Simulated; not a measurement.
Crystal: B2Ru.

```
CELL_PARAMETERS angstrom
2.86500 0.00000 0.00000
0.00000 4.64500 0.00000
0.00000 0.00000 4.04500
ATOMIC_POSITIONS crystal
Ru 0.50000 0.50000 0.15080
Ru 0.00000 0.00000 0.84920
B 0.50000 0.69100 0.63900
B 0.50000 0.30900 0.63900
B 0.00000 0.19100 0.36100
B 0.00000 0.80900 0.36100
```

* Program: an electronic-structure code
* Task: single point
* Functional: PBE
* Potentials or basis: built-in PAW
* Cutoff: 420 eV (not typed: the program's choice for these potentials)
* k mesh: 9 × 6 × 7
* Occupations: fermi-dirac, width 0.05 eV
* Spin: no spin polarisation

On this cell: pressure 1.9 GPa; largest force 0.444 eV/Å; band gap on the k mesh none (metal or under the smearing width).

The same run follows on a disturbed copy (atoms moved at random, drawn with an rms of 0.05 Å):

```
Ru B
1.0
     2.86500    0.00000    0.00000
     0.00000    4.64500    0.00000
     0.00000    0.00000    4.04500
Ru B
2 4
Direct
  0.49275 0.49134 0.15072
  0.01566 0.99017 0.84963
  0.49029 0.69199 0.64180
  0.49556 0.31284 0.64026
  0.00608 0.19317 0.35059
  0.99526 0.81871 0.37112
```

What changes?

The energy (extrapolated to zero smearing) moves by +26.9 meV/atom; pressure 3.1 GPa; largest force 1.632 eV/Å; band gap on the k mesh none (metal or under the smearing width).

Forces in eV/Å, atoms in the order of the input:
```
Ru   0.094  0.941  0.388
Ru  -0.558  1.200 -0.045
B    0.468  0.043 -0.504
B    0.251 -0.878 -0.164
B   -0.268  0.163  1.036
B    0.012 -1.469 -0.710
```

Stress tensor (GPa, compression positive):
```
-0.02 -0.05 -1.44
-0.05  5.28  1.51
-1.44  1.51  4.12
```

Of two timed runs behind this (PBE single point; inputs of 6 atoms), the shorter took 4.8 s of wall time and the longer 13 s, on 2 threads of Intel Xeon at 2.7 GHz. Launch command: `dft run input.yaml --threads 2 --pin off --max-ram 5120MiB --backend cpu --events-out ev --progress --plain --runs-dir out`. The hosts were shared with other jobs. The program was a development build.
